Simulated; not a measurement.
Two runs on TiFe

The geometry is COD entry 1522778, unchecked; take it as a test cell. The listed cell was then made from it by scaling, straining or moving an atom.

First run: DFT, PBE, PAW with the program's default frozen-core files, scalar-relativistic.

Command: `dft run input.yaml --threads 1 --pin off --max-ram 3072MiB --backend cpu --events-out ev --progress --plain --runs-dir out` The run took about 18 s on 1 thread of a shared machine.

```yaml
crystal:
  lattice:
    - [2.9459373386, 0.0, 0.0]
    - [0.0, 2.9459373386, 0.0]
    - [0.0, 0.0, 2.9459373386]
  atoms:
    - { symbol: Ti, position: [0.5, 0.5, 0.5] }
    - { symbol: Fe, position: [0.0, 0.0, 0.0], spin: 3.0 }
magnetization:
  spin_polarized: true
kpoints:
  mp_grid: { grid: [11, 11, 11] }
scf:
  occupations: { method: fermi_dirac, width: 0.05 }
hamiltonian:
  xc: pbe
  pseudopotentials: { kind: paw }
output:
  forces: true
  stress: true
  efg: { contact_densities: true }
relax:
  f_tol: 0.005
  max_steps: 80
  cell: {}
```

Result: converged; relaxed volume 12.894 Å³/atom; moment 0.00 μB; 44 SCF iterations in all.

A second run of a changed input logged this at its end:

```
Error: invalid value for `scf.mixing.beta`: must be finite and in (0, 1]; got 1.5
```

Problem. What was wrong with the input?

Solution. Mixing far too strong, by this change (others could give a like log):
```diff
@@ -13,4 +13,6 @@
 scf:
   occupations: { method: fermi_dirac, width: 0.05 }
+  mixing: { algorithm: broyden, beta: 1.5, ndim: 1, preconditioner: none }
+  max_iter: 75
 hamiltonian:
   xc: pbe
```
